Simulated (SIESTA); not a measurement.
**SiTe2 under changes of volume**

One of the cells (29.516 Å³/atom); the others are scaled copies at fixed shape and fractional positions:

```
CELL_PARAMETERS angstrom
3.80047 0.00000 0.00000
-1.90024 3.29130 0.00000
0.00000 0.00000 7.07909
ATOMIC_POSITIONS crystal
Te 0.66667 0.33333 0.22659
Te 0.33333 0.66667 0.77341
Si 0.00000 0.00000 0.00000
```

The cell comes from a database or a generator and needn't be the stable form of this composition.

- Program: SIESTA 5.4.2
- Functional: LDA
- Potentials or basis: PseudoDojo 0.4 standard (LDA files)
- Basis: DZP (energy shift 0.003 Ry; two zetas on semicore shells)
- Grid cutoff: 500 Ry
- Energy shift: 0.003 Ry
- k mesh: 8 × 8 × 4
- Occupations: fermi-dirac, width 0.05 eV
- Spin: no spin polarisation

```csv
volume (Å³/atom),energy over the lowest point (meV/atom),pressure (GPa),largest force (eV/Å)
27.745,6.53,2.3,0.787
28.336,0.81,0.9,0.589
28.926,0.00,-0.4,0.408
29.516,3.59,-1.5,0.239
30.107,11.11,-2.5,0.084
30.697,?,?,?
31.287,36.18,-4.2,0.192
```

What does the run at 30.697 Å³/atom give?

Energy over the lowest point 22.09 meV/atom; pressure -3.4 GPa; largest force 0.059 eV/Å.

Worked out: A Birch-Murnaghan fit of order 3 (a polynomial in V^(-2/3)) to the other rows has its minimum at 28.73 Å³/atom with B0 = V·E''(V) = 60 GPa and B' = 4.6 at fixed shape and positions, which overstates the stiffness. It gives 22.09 meV/atom at 30.697 Å³/atom, against the run's 22.09, and -dE/dV = -3.4 GPa, against -3.4.

Energies are extrapolated to zero smearing.

Caveats: the basis of atomic orbitals isn't converged, which shifts pressures, moduli and gaps.

Timing: 7 timed runs behind this (LDA single point; inputs of 3 atoms) needed 84 s to 1.8 min of wall time each (median 94 s), on one thread of Intel Xeon at 2.5 GHz (Skylake/Cascade Lake). Launch command of the longest: `siesta < SiTe2.fdf > SiTe2.out 2>&1`. The hosts were shared with other jobs.
